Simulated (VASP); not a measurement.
Crystal: ZrO2.

```
CELL_PARAMETERS angstrom
5.26000 0.00000 0.00000
0.00000 5.06800 0.00000
0.00000 0.00000 5.07700
ATOMIC_POSITIONS crystal
Zr 0.53000 0.73300 0.25000
Zr 0.47000 0.26700 0.75000
Zr 0.03000 0.26700 0.25000
Zr 0.97000 0.73300 0.75000
O 0.72900 0.46300 0.50000
O 0.27100 0.53700 0.00000
O 0.22900 0.53700 0.50000
O 0.77100 0.46300 0.00000
O 0.86100 0.93200 0.39400
O 0.13900 0.06800 0.89400
O 0.36100 0.06800 0.39400
O 0.63900 0.93200 0.89400
```

Measurements of this composition are mostly on another form, of space group No. 14.

Base run:

```yaml
Program: VASP 6.6.1
Functional: PBE
Potentials_or_basis: VASP PAW PBE potentials, release 64 (Zr_sv, O)
Cutoff: 520 eV
k_mesh: 4 × 4 × 4
Occupations: fermi-dirac, width 0.05 eV
Spin: no spin polarisation
Hubbard_terms: Zr d U = 5 eV
```

Its results: band gap on the k mesh 4.70 eV, indirect (least direct gap 4.89 eV); pressure 18.6 GPa; largest force 0.468 eV/Å.

Question: The run is repeated on the same cell with these changes: hubbard terms from Zr d U = 5 eV to Zr d U = 6 eV. What comes out?

Answer: Band gap on the k mesh 4.86 eV, indirect (least direct gap 5.08 eV); pressure 21.0 GPa; largest force 0.546 eV/Å.

A k mesh can miss the band edges.

Time and hardware: of two timed runs behind this (PBE+U single point; inputs of 12 atoms), the shorter needed 3.2 min of wall time and the longer 3.3 min, on one MPI rank of Intel Xeon 6975P-C (Granite Rapids). Launch command: `mpirun -np 1 vasp_std > vasp.out`. The hosts were shared with other jobs.
